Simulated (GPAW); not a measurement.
**TmBi in GPAW: convergence with smearing width (eV)**

Crystal: TmBi.

```
Bi Tm
1.0
     0.00000    3.12004    3.12004
     3.12004    0.00000    3.12004
     3.12004    3.12004    0.00000
Bi Tm
1 1
Direct
  0.00000 0.00000 0.00000
  0.50000 0.50000 0.50000
```

The cell comes from a database or a generator and needn't be the stable form of this composition.

- Program: GPAW 26.7.0
- Task: convergence study
- Functional: PBE
- Potentials or basis: GPAW PAW data sets (gpaw-data 1.2.1)
- Cutoff: 800 eV
- Basis: pw
- k mesh: 6 × 6 × 6
- Occupations: gaussian, width 0.5 eV
- Spin: collinear spin, ferromagnetic start
- Starting moments: [0.0, 2.0] μB

These are the settings of the first run; the series varies smearing width (eV), with any setting tied to it.

Hardware: 1 thread of Arm Neoverse V2 (shared host).

Task: The values tried are 0.5, 0.3, 0.2, 0.15, 0.1, 0.05, 0.025, 0.01, loosest first. From which on does the energy stay within 1 meV/atom of the tightest run that finished?

Result: From 0.05 on.

| smearing width (eV) | energy less the tightest run, at zero smearing (meV/atom) | pressure (GPa) | largest site moment (μB) | SCF cycles | CPU time (s) | peak memory (GiB) |
| --- | --- | --- | --- | --- | --- | --- |
| 0.5 | -103.23 | 4.08 | 1.39 | 20 | 130 | 0.28 |
| 0.3 | -47.24 | 3.87 | 1.39 | 21 | 130 | 0.28 |
| 0.2 | -22.75 | 3.76 | 1.38 | 20 | 130 | 0.28 |
| 0.15 | -12.33 | 3.70 | 1.38 | 20 | 130 | 0.28 |
| 0.1 | -4.00 | 3.63 | 1.37 | 21 | 130 | 0.28 |
| 0.05 | 0.07 | 3.53 | 1.37 | 23 | 150 | 0.28 |
| 0.025 | 0.15 | 3.49 | 1.37 | 25 | 160 | 0.28 |
| 0.01 | 0.00 | 3.48 | 1.38 | 25 | 160 | 0.28 |

Against the tightest run, the pressure stays within 0.1 GPa from 0.05 on; the largest site moment stays within 0.02 μB from 0.5 on. Narrower smearing needs a denser k mesh, so at a fixed mesh the narrowest width isn't the most accurate. The tightest run that finished is the yardstick and may itself not be fully converged.

Caveat, for the tightest run too: one-centre terms of the f shell are cut off; the magnetic or orbital state may not be the lowest. The state reached can hang on the start; a lower one may exist.
